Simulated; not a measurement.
BaSn₂: what symmetry allows forces and stress to be

```
Ba Sn
1.0
     4.85050    0.00000    0.00000
    -2.42525    4.20066    0.00000
     0.00000    0.00000    5.86584
Ba Sn
1 2
Cartesian
  0.0000 0.0000 2.9159
  2.4253 1.4002 5.1935
  0.0000 2.8004 0.6893
```

Level of theory: DFT PBEsol, scalar-relativistic, plane waves, PAW.

Settings: cutoff 420 eV, Γ-centred mesh 12×12×8 on the computed 3-atom cell, Gaussian smearing of 0.10 eV; no spin polarisation.

This distorted cell has space group P3m1, with 6 operations.

Q: Without a calculation: in which directions can each atom feel a force?

A: A force must be left unchanged by every operation that keeps its atom in place, so it lies in the space that those operations leave fixed. Atoms that the group maps onto each other feel forces of one size.
```tsv
atom	site symmetry	operations at the site	equivalent to atom	allowed force (Cartesian)
Ba1	3m.	6	1	along (0.00, 0.00, 1.00)
Sn2	3m.	6	2	along (0.00, 0.00, 1.00)
Sn3	3m.	6	3	along (0.00, 0.00, 1.00)
```

That leaves 3 independent force components of 9, tied by 1 condition that the forces sum to zero, so 2 remain. A relaxation in this cell that keeps the symmetry moves the atoms in these directions alone.

Q: And the stress tensor?

A: It must be invariant under the point group, which leaves 2 independent components: yz, xz, xy vanish; xx = yy.

Q: Do the computed values obey this?

A: Yes. Forces (eV/Å):
```
Ba1  0.000  0.000  0.029
Sn2  0.000  0.000  0.615
Sn3  0.000  0.000 -0.644
```

Stress (GPa, compression positive, xx yy zz yz xz xy): -3.96 -3.96 -4.55 0.00 0.00 0.00. The program imposes the same operations on density, forces and stress, so this confirms the analysis and is no independent test of the calculation.

The PBEsol single point behind this (3 atoms in its input) took 30 s (wall time) on one thread (processor not recorded). The program was a development build.
